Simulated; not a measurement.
Crystal: NiTe2 (Melonite).

```
Te Ni
1.0
     3.86100    0.00000    0.00000
    -1.93050    3.34372    0.00000
     0.00000    0.00000    5.29700
Te Ni
2 1
Cartesian
  1.9305 1.1146 3.9727
  0.0000 2.2291 1.3242
  0.0000 0.0000 0.0000
```

```yaml
Program: an electronic-structure code
Task: single point
Functional: PBEsol
Potentials_or_basis: all-electron LAPW, scalar-relativistic
Cutoff: 292 eV (chosen from the basis error)
Basis_error_allowed: 0.001 eV/atom
k_mesh: 8 × 8 × 5
Occupations: fermi-dirac, width 0.05 eV
Spin: collinear spin, ferromagnetic start
Starting_moments: "[0.0, 0.0, 1.0] μB"
```

On this cell: pressure -3.1 GPa; largest force 0.223 eV/Å; net moment 0.00 μB per cell; band gap on the k mesh none (metal or under the smearing width).

The same run follows on a disturbed copy (atoms moved at random, drawn with an rms of 0.05 Å):

```
Te Ni
1.0
     3.86100    0.00000    0.00000
    -1.93050    3.34372    0.00000
     0.00000    0.00000    5.29700
Te Ni
2 1
Cartesian
  1.9515 1.1317 3.9740
  -0.0415 2.2363 1.3394
  -0.0653 0.0196 -0.0265
```

Problem. What changes?

Solution. The energy (extrapolated to zero smearing) moves by +7.3 meV/atom; pressure -3.2 GPa; largest force 0.519 eV/Å; net moment 0.00 μB per cell; band gap on the k mesh none (metal or under the smearing width).

Forces on the atoms (eV/Å):
```
Te  -0.306  0.050  0.113
Te  -0.125  0.034 -0.388
Ni   0.432 -0.084  0.275
```

Stress tensor (GPa, compression positive):
```
-2.96 -0.38  0.57
-0.38 -3.02 -0.06
 0.57 -0.06 -3.59
```

Caveats: the starting moments weren't kept.

Of two timed runs behind this (PBEsol single point; inputs of 3 atoms), the shorter took 23 s of wall time and the longer 2.7 min, on 4 threads of Arm Neoverse V2. Launch command: `dft run input.yaml --threads 4 --pin off --max-ram 12288MiB --backend cpu --events-out ev --progress --plain --runs-dir out`. The hosts were shared, and the program was a development build.
